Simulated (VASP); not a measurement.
# AlAs (F-43m) in VASP: notebook, part 2 of 2

VASP 6.6.1.

## Step 3: Single point, BLYP

This run uses another cell than the first one, of 24.32 Å³/atom, 1.012 times its volume.

Input file INCAR:

```
  PREC = Accurate
  ENCUT = 500
  EDIFF = 1E-6
  ISMEAR = -1
  SIGMA = 0.05
  LREAL = False
  LASPH = True
  NELM = 120
  ALGO = Normal
  ISIF = 2
  LWAVE = False
  LCHARG = True
  GGA = B5
  ALDAX = 1.0
  AGGAX = 1.0
  AGGAC = 1.0
  ALDAC = 0.0
  LELF = True
  LVHAR = True
  NBANDS = 11
  GGA_COMPAT = False
```

Input file KPOINTS:

```
regular mesh
0
Gamma
  8 8 8
```

Input file POSCAR:

```
AlAs
1.0
    0.0000000000      2.8974597984      2.8974597984
    2.8974597984      0.0000000000      2.8974597984
    2.8974597984      2.8974597984      0.0000000000
As Al
1 1
Direct
    0.7500000000      0.7500000000      0.7500000000
    0.0000000000      0.0000000000      0.0000000000
```

Potentials or basis: VASP PAW PBE potentials, release 64 (As, Al).

Launch:

```sh
$ cat potpaw_PBE.64/As/POTCAR potpaw_PBE.64/Al/POTCAR > POTCAR
$ mpirun -np 1 vasp_std > vasp.out
```

OUTCAR:

```text
PREC = Accurate
   ENCUT = 500
   EDIFF = 1E-6
   ISMEAR = -1
   LREAL = False
   LASPH = True
   NELM = 120
   ISIF = 2
   GGA = B5

 ion  position               nearest neighbor table
   1  0.750  0.750  0.750-   2 2.51   2 2.51   2 2.51   2 2.51
   2  0.000  0.000  0.000-   1 2.51   1 2.51   1 2.51   1 2.51

  LATTYP: Found a face centered cubic cell.
 ALAT       =     5.7949195968

  Lattice vectors:

 A1 = (   0.0000000000,   2.8974597984,   2.8974597984)
 A2 = (   2.8974597984,   0.0000000000,   2.8974597984)
 A3 = (   2.8974597984,   2.8974597984,   0.0000000000)

Analysis of symmetry for initial positions (statically):
=====================================================================
 Subroutine PRICEL returns:
 Original cell was already a primitive cell.

 Routine SETGRP: Setting up the symmetry group for a
 face centered cubic supercell.

 Subroutine GETGRP returns: Found 24 space group operations
 (whereof 24 operations were pure point group operations)
 out of a pool of 48 trial point group operations.

The static configuration has the point symmetry T_d .

[... 162 lines left out ...]
 val. band max:        3.7194537674   @ k =   0.0000   0.0000   0.0000
 cond. band min:       5.2601307658   @ k =   0.0000   0.0000   0.0000
 fundamental gap:      1.5406769984
 Fermi energy:         4.5245839392

 k-point     1 :       0.0000    0.0000    0.0000
  band No.  band energies     occupation
      1      -7.7511      2.00000
      2       3.7195      2.00000
      3       3.7195      2.00000
      4       3.7195      2.00000
      5       5.2601      0.00000
      6       7.9721      0.00000
      7       7.9721      0.00000
      8       7.9721      0.00000
      9      12.4128      0.00000
     10      12.7402      0.00000
     11      12.7402      0.00000
[... 309 lines left out ...]
 k-point    24 :      -0.3750    0.2500    0.1250
  band No.  band energies     occupation
      1      -6.2902      2.00000
      2      -1.2419      2.00000
      3       1.2659      2.00000
      4       2.3312      2.00000
      5       7.2751      0.00000
      6       8.0724      0.00000
      7      10.1898      0.00000
      8      11.2008      0.00000
      9      11.9346      0.00000
     10      14.6071      0.00000
     11      15.7686      0.00000

 [... further k-points ...]
[... 5 lines left out ...]
  --------------------------------------------------------------------------------------
  -------------------------------------------------------------------------------------
  Total        0.1084693      0.1084693      0.1084693      0.0000000      0.0000000      0.0000000
  in kB        3.5721944      3.5721944      3.5721944      0.0000000      0.0000000      0.0000000
  external PRESSURE =       3.5721944 kB  Pullay stress =       0.0000000 kB

 VOLUME and BASIS-vectors are now :
 -----------------------------------------------------------------------------
  energy-cutoff  :      500.00
  volume of cell :       48.65
      direct lattice vectors                 reciprocal lattice vectors
     0.000000000  2.897459798  2.897459798    -0.172564948  0.172564948  0.172564948
     2.897459798  0.000000000  2.897459798     0.172564948 -0.172564948  0.172564948
     2.897459798  2.897459798  0.000000000     0.172564948  0.172564948 -0.172564948

 POSITION                                       TOTAL-FORCE (eV/Angst)
 -----------------------------------------------------------------------------------
      4.34619      4.34619      4.34619        -0.000000     -0.000000     -0.000000
      0.00000      0.00000      0.00000         0.000000      0.000000      0.000000
 -----------------------------------------------------------------------------------
    total drift:                               -0.000000     -0.000000     -0.000000

  FREE ENERGIE OF THE ION-ELECTRON SYSTEM (eV)
  ---------------------------------------------------
  free  energy   TOTEN  =        -8.1584360018 eV

  energy  without entropy=       -8.1584359989  energy(sigma->0) =       -8.15843600
```

stdout:

```text
POSCAR found type information on POSCAR AsAl
 POSCAR found :  2 types and       2 ions
 scaLAPACK will be used
 -----------------------------------------------------------------------------
|                                                                             |
|                                                                             |
|     You enforced a specific xc type in the INCAR file but a different       |
|     I HOPE YOU KNOW WHAT YOU ARE DOING!                                     |
|                                                                             |
 -----------------------------------------------------------------------------

 LDA part: xc-table for (Slater(with rela. corr.)+VWN5), standard interpolation
 POSCAR, INCAR and KPOINTS ok, starting setup
 FFT: planning ... GRIDC
 FFT: planning ... GRID_SOFT
 FFT: planning ... GRID
 WAVECAR not read
 entering main loop
```

It took 54 s on 1 thread of AMD EPYC 7R13, shared host; peak memory 0.14 GiB.

Results:

```yaml
Free_energy: -8.1584 eV
Pressure: 0.4 GPa
Band_gap_on_the_k_mesh: 1.54 eV, direct
```

Caveat: the PAW data sets were made with another functional, which shifts forces and pressure a little.

## Step 4: Single point, PBE exchange alone

This run uses another cell than the first one, of 23.58 Å³/atom, 0.981 times its volume.

Input file INCAR:

```
  AGGAC = 0.0
  ALDAC = 0.0
  ALGO = Normal
  EDIFF = 1E-6
  ENCUT = 500
  GGA = PE
  GGA_COMPAT = False
  ISIF = 2
  ISMEAR = -1
  LASPH = True
  LCHARG = True
  LELF = True
  LREAL = False
  LVHAR = True
  LWAVE = False
  NBANDS = 11
  NELM = 120
  PREC = Accurate
  SIGMA = 0.05
```

Input file KPOINTS:

```
k-points
0
Gamma
  8 8 8
```

Input file POSCAR:

```
AlAs
1.0
    0.0000000000      2.8676463766      2.8676463766
    2.8676463766      0.0000000000      2.8676463766
    2.8676463766      2.8676463766      0.0000000000
As Al
1 1
Direct
    0.7500000000      0.7500000000      0.7500000000
    0.0000000000      0.0000000000      0.0000000000
```

Launch:

```sh
$ cat potpaw_PBE.64/As/POTCAR potpaw_PBE.64/Al/POTCAR > POTCAR
$ mpirun -np 1 vasp_std > vasp.out
```

Wall time 34 s (1 thread of AMD EPYC 7R13, shared host); peak memory 0.14 GiB.

Results (log left out):

* Free energy: -6.7232 eV
* Pressure: 7.4 GPa
* Band gap on the k mesh: 1.72 eV, indirect (least direct gap 1.85 eV)

Levels at points of the mesh, in eV from the valence-band top:
```tsv
k point	band 1	band 2	band 3	band 4	band 5	band 6	band 7	band 8	band 9
(0.00, 0.00, 0.00)	-11.62	0.00	0.00	0.00	1.85	4.28	4.28	4.28	8.91
(0.50, 0.00, 0.00)	-10.31	-5.34	-0.79	-0.79	2.09	4.75	4.75	7.99	11.08
(0.50, 0.50, 0.00)	-9.80	-5.27	-2.06	-2.06	1.72	2.41	10.10	10.10	11.51
```

A k mesh can miss the band edges.

## Step 5: The runs side by side

```tsv
level	cell	gap on the mesh (eV)	pressure (GPa)
RPBE+D4	a = 4.081 Å, angles 60.0°, 2 atoms	1.62	-4.6
BLYP	a = 4.098 Å, angles 60.0°, 2 atoms	1.54	0.4
PBE exchange alone	a = 4.055 Å, angles 60.0°, 2 atoms	1.72	7.4
```

Alike in all rows: task single point; potentials or basis VASP PAW PBE potentials, release 64 (As, Al); no spin polarisation; k mesh 8 × 8 × 8; cutoff (eV) 500; smearing fermi-dirac 0.05 eV.

Caveats: the PAW data sets were made with another functional, which shifts forces and pressure a little (some runs).

Total energies depend on the potentials used, so only differences within one code and one set of settings carry meaning.

## Step 6: How close it comes

Step 3. Measured gap of AlAs: 2.229 eV (an exciton energy, a little under the gap; 4 K; a printed reference work, data compilation). This calculation gives 1.54 eV (-0.69 eV). Spin-orbit coupling on As is left out. The value is that of BLYP on a finite k mesh, which can miss the band edges, without temperature or zero-point motion. Semilocal functionals fall short of measured gaps as a rule.
